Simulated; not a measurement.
# In4Te3: the cost of one run

Method: DFT PBE, scalar-relativistic, plane waves, PAW.

**1. The structure to begin with**

It takes space group P4/mmm (No. 123, tetragonal). Conventional cell: a = 3.610 Å, b = 3.610 Å, c = 27.830 Å, α = 90.00°, β = 90.00°, γ = 90.00°. In (site symmetry 4mm) has 4 Te at 3.13 Å as nearest neighbours. Te (site symmetry 4mm) is surrounded by 8 In at 3.13 Å. In (site symmetry 4mm) has 8 Te at 3.13 Å as nearest neighbours. Around Te (site symmetry 4/mmm) lie 8 In at 3.13 Å.

Structure file:

```xyz
7
Lattice="3.6100 0.0000 0.0000 0.0000 3.6100 0.0000 0.0000 0.0000 27.8300" Properties=species:S:1:pos:R:3 pbc="T T T"
In    0.0000    0.0000    8.5000
Te    1.8050    1.8050   10.3050
In    0.0000    0.0000   12.1100
Te    1.8050    1.8050   13.9150
In    0.0000    0.0000   15.7200
Te    1.8050    1.8050   17.5250
In    0.0000    0.0000   19.3300
```

Slab cut from the bulk at the bulk's listed lattice constants, lower half held.

**2. Relaxing the atoms**

Input file input.yaml:

```yaml
crystal:
  lattice:
    - [3.61, 0.0, 0.0]
    - [0.0, 3.61, 0.0]
    - [0.0, 0.0, 27.8299998788]
  atoms:
    - { symbol: In, position: [0.0, 0.0, 0.3054258008] }
    - { symbol: Te, position: [0.5, 0.5, 0.3702838638] }
    - { symbol: In, position: [0.0, 0.0, 0.4351419371] }
    - { symbol: Te, position: [0.5, 0.5, 0.5] }
    - { symbol: In, position: [0.0, 0.0, 0.5648580629] }
    - { symbol: Te, position: [0.5, 0.5, 0.6297161362] }
    - { symbol: In, position: [0.0, 0.0, 0.6945741992] }
basis:
  ecutwfc: 420
  fft_grid_basis: typed
kpoints:
  mp_grid: { grid: [7, 7, 1] }
hamiltonian:
  xc: pbe
scf:
  occupations: { method: gaussian, width: 0.05 }
output:
  forces: true
  eigenvalues: true
efield:
  axis: 3
  dipole_correction: true
  ramp_width: 0.04
relax:
  adjacent_minimum: "off"
  f_tol: 0.04
  max_steps: 40
  constraints: [{ sites: [0, 1, 2] }]
```

On the command line:

```bash
$ dft run input.yaml --threads 1 --pin off --max-ram 2211MiB --backend cpu --events-out ev --progress --plain --runs-dir out
```

Q: Estimate wall time and peak memory on 1 thread of Intel Xeon Platinum 8259CL at 2.50GHz (Skylake/Cascade Lake), shared host.

About 3.3 min, with a peak of 0.72 GiB.
